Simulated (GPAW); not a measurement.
Crystal: AlP.

```
P Al
1.0
     0.00000    2.72550    2.72550
     2.72550    0.00000    2.72550
     2.72550    2.72550    0.00000
P Al
1 1
Direct
  0.75000 0.75000 0.75000
  0.00000 0.00000 0.00000
```

```yaml
Program: GPAW 26.7.0
Task: single point
Functional: PBE
Potentials_or_basis: GPAW PAW data sets (gpaw-data 1.2.1)
Cutoff: 600 eV
Basis: pw
k_mesh: 8 × 8 × 8
Occupations: fermi-dirac, width 0.05 eV
Spin: no spin polarisation
```

On this cell: pressure 3.0 GPa; largest force zero by symmetry; band gap on the k mesh 1.57 eV, indirect (least direct gap 3.34 eV).

The same run follows on a disturbed copy (atoms moved at random, drawn with an rms of 0.05 Å):

```
CELL_PARAMETERS angstrom
0.00000 2.72550 2.72550
2.72550 0.00000 2.72550
2.72550 2.72550 0.00000
ATOMIC_POSITIONS crystal
P 0.76755 0.74862 0.73092
Al 0.00388 0.99124 0.99849
```

What changes?

The energy moves by +11.2 meV/atom; pressure 3.1 GPa; largest force 0.706 eV/Å; band gap on the k mesh 1.39 eV, indirect (least direct gap 3.18 eV).

Forces in eV/Å, atoms in the order of the input:
```
P    0.313  0.164 -0.611
Al  -0.313 -0.164  0.611
```

Stress tensor (GPa, compression positive):
```
 3.14  2.09 -0.52
 2.09  3.18 -1.06
-0.52 -1.06  3.00
```

A k mesh can miss the band edges.

Of two timed runs behind this (PBE single point; inputs of 2 atoms), the shorter took 9.5 s of wall time and the longer 83 s, on one thread of Arm Neoverse V1 or Intel Xeon Platinum 8559C (Emerald Rapids). The hosts were shared with other jobs, which can slow a run.
